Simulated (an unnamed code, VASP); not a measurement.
This is a calculation of MnS for the unnamed code.

input.yaml

```yaml
crystal:
  lattice:
    - [0.0, 2.4734634191, 2.4734634191]
    - [2.4734634191, 0.0, 2.4734634191]
    - [2.4734634191, 2.4734634191, 0.0]
  atoms:
    - { symbol: Mn, position: [0.0, 0.0, 0.0], spin: 4.0 }
    - { symbol: S, position: [0.75, 0.75, 0.75] }
hamiltonian:
  xc: pbe
  pseudopotentials: { kind: paw }
magnetization:
  spin_polarized: true
kpoints:
  mp_grid: { grid: [9, 9, 9] }
scf:
  occupations: { method: gaussian, width: 0.05 }
output:
  forces: true
  stress: true
  eigenvalues: true
```

Potentials or basis: unnamed-code PAW.

Run with:

```sh
$ dft run input.yaml --threads 2 --pin off --max-ram 5632MiB --backend cpu --events-out ev --progress --plain --runs-dir out
```

Translate it to VASP 6.6.1. Potentials there: VASP PAW PBE potentials, release 64 (Mn_pv, S).

As run (the cutoff follows the program's own potentials):

INCAR

```
PREC = Accurate
ENCUT = 520
EDIFF = 1E-6
ISMEAR = 0
SIGMA = 0.05
LREAL = F
LASPH = T
NELM = 100
ALGO = Normal
ISIF = 2
LWAVE = F
LCHARG = F
ISPIN = 2
MAGMOM = 4 0
LORBIT = 11
LMAXMIX = 4
GGA = PE
```

KPOINTS

```
Automatic mesh
0
Gamma
  9 9 9
```

File POSCAR:

```
MnS
1.0
    0.0000000000      2.4734634191      2.4734634191
    2.4734634191      0.0000000000      2.4734634191
    2.4734634191      2.4734634191      0.0000000000
Mn S
1 1
Cartesian
    0.0000000000      0.0000000000      0.0000000000
    3.7101951286      3.7101951286      3.7101951286
```

Potentials or basis: VASP PAW PBE potentials, release 64 (Mn_pv, S).

Launch:

```bash
$ cat potpaw_PBE.64/Mn_pv/POTCAR potpaw_PBE.64/S/POTCAR > POTCAR
$ mpirun -np 1 vasp_std > vasp.out
```

Both were run:

|  | VASP | unnamed code | unnamed code less VASP |
| --- | --- | --- | --- |
| gap on the k mesh at the Fermi level (eV) | none | none | - |
| pressure (GPa) | 3.1 | 2.9 | -0.22 |
| net moment per atom (μB) | 0.12 | 0.12 | -0.002 |
| size of the moment on the site where the two differ most (μB) | 0.23 | 0.21 | -0.026 |

Site moments also hang on the region over which each program counts them. A gap of «none» marks a metal or a gap that the smearing closes. With one functional, cell and mesh, what is left measures potentials, basis and numerics. The two sets of potentials don't hold the same shells in valence.

Caveats: the moment fell far below its start of 4 μB, so a state of higher moment may lie lower in energy; semilocal functionals often make such compounds metallic where correlation or magnetic order opens a gap, which also shifts bond lengths; the starting moments weren't kept (unnamed code). With open d or f shells a metallic result of PBE can be an artefact of self-interaction; +U or a hybrid may open a gap.

Cost of the runs:

|  | unnamed code | VASP |
| --- | --- | --- |
| wall time | 17 s | not given |
| run on | 2 threads | 1 core |
| processor | Intel Xeon at 2.5 GHz (Skylake/Cascade Lake) | Intel Xeon Platinum 8559C (Emerald Rapids) |
| launch command | `dft run input.yaml --threads 2 --pin off --max-ram 5632MiB --backend cpu --events-out ev --progress --plain --runs-dir out` | `mpirun -np 1 vasp_std > vasp.out` |

Each run was timed once on a host shared with other jobs, which can slow it. A time includes anything else that the run computed. The unnamed code was a development build. These times show the scale of the cost.
